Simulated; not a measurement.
## Calculated field gradients at the nuclei for Ta₃N₅

The cell is a diffraction structure from the COD whose atoms were relaxed with PBE, the cell held.

Space group Cmcm (No. 63); a = 3.8862, b = 10.2118, c = 10.2624 Å.

| site | Wyckoff | site symmetry | x | y | z |
| --- | --- | --- | --- | --- | --- |
| Ta1 | 4c | m2m | 0.5000 | 0.6983 | 0.2500 |
| Ta3 | 8f | m.. | 0.5000 | 0.6337 | 0.5597 |
| N7 | 4c | m2m | 0.5000 | 0.2637 | 0.2500 |
| N9 | 8f | m.. | 0.5000 | 0.5470 | 0.1200 |
| N13 | 8f | m.. | 0.5000 | 0.8095 | 0.0734 |

One atom of each set is listed; the run and its k-mesh use a cell of 16 atoms with edges of 5.46, 5.46, 10.26 Å.

Level of theory: DFT, PBE, plane waves and PAW (field gradients read without the response of the frozen cores, which leaves them typically 4 to 6 % off), with spin–orbit coupling, 420 eV cutoff, Γ-centred 8×8×3 k-points, Fermi–Dirac smearing 0.02 eV.

Conventions: |V_zz| ≥ |V_yy| ≥ |V_xx|, η = (V_xx − V_yy)/V_zz, C_Q = eQV_zz/h.

¹⁸¹Ta: I = 7/2, Q = 3170 mb; ¹⁴N: I = 1, Q = 20.44 mb. Q values from Pyykkö, Mol. Phys. 116, 1328 (2018).

| site | atoms | first shell | V_zz (10²¹ V/m²) | η | C_Q (MHz) |
| --- | --- | --- | --- | --- | --- |
| Ta1 | 2 | 6 N at 2.04–2.14 Å | -9.17 | 0.06 | -703 |
| Ta3 | 4 | 6 N at 1.95–2.26 Å | 9.74 | 0.65 | 747 |
| N7 | 2 | 4 Ta at 2.05–2.22 Å | 0.83 | 0.22 | 0.409 |
| N9 | 4 | 3 Ta at 1.95–2.05 Å | -2.43 | 0.76 | -1.20 |
| N13 | 4 | 4 Ta at 2.03–2.26 Å | 0.67 | 0.06 | 0.331 |

At this cell the principal stresses reach 5 GPa in size with PBE, which can matter for small gradients.

Run time: the run behind this (16 atoms in its input) took 7.8 min of wall time on one thread of Intel Xeon Platinum 8259CL (Skylake/Cascade Lake), with a peak memory of 2.2 GiB. The command was `dft run input.yaml --threads 1 --pin off --max-ram 3072MiB --backend cpu --events-out ev --progress --plain --runs-dir out`. The host was shared, and the program was a development build.
